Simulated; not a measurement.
The system is Ta.

```xyz
1
Lattice="-1.6513 1.6513 1.6513 1.6513 -1.6513 1.6513 1.6513 1.6513 -1.6513" Properties=species:S:1:pos:R:3 pbc="T T T"
Ta    0.0000    0.0000    0.0000
```

- Program: an electronic-structure code
- Task: relaxation of cell and atoms
- Functional: RPBE
- Dispersion: D3(BJ)
- Potentials or basis: all-electron LAPW, scalar-relativistic
- Basis error allowed: 0.001 eV/atom
- k mesh: 11 × 11 × 11
- Occupations: fermi-dirac, width 0.05 eV
- Spin: no spin polarisation

At the start: volume 18.01 Å³/atom.

Q: How do energy, volume and symmetry change on relaxing?

A: Over 6 steps the energy falls by 396.2 meV/atom and the volume is 15.12 Å³/atom (-16.1 %); space group Im-3m (No. 229, to 0.05 Å).

Step by step:
```
step  energy change (eV)  largest force (eV/Å)  volume (Å³)
   1              0.0000                0.0000        18.01
   2             -0.3875                0.0000        15.50
   3             -0.3957                0.0000        15.02
   4             -0.3962                0.0000        15.12
   5             -0.3962                0.0000        15.12
   6             -0.3962                0.0000        15.12
```

Final structure:
```
Ta
1.0
    -1.55770    1.55770    1.55770
     1.55770   -1.55770    1.55770
     1.55770    1.55770   -1.55770
Ta
1
Cartesian
  0.0000 0.0000 0.0000
```

Caveat: the volume moved by over 15 %; the volume moved by -16 % from the deposited cell, more than functionals usually miss.

Cost: the RPBE+D3(BJ) cell relaxation behind this took 32 s of wall time on one thread of Arm Neoverse V1, with a peak memory of 0.29 GiB. Command: `dft run input.yaml --threads 1 --pin off --max-ram 3072MiB --backend cpu --events-out ev --progress --plain --runs-dir out`. The host was shared, and the program was a development build.
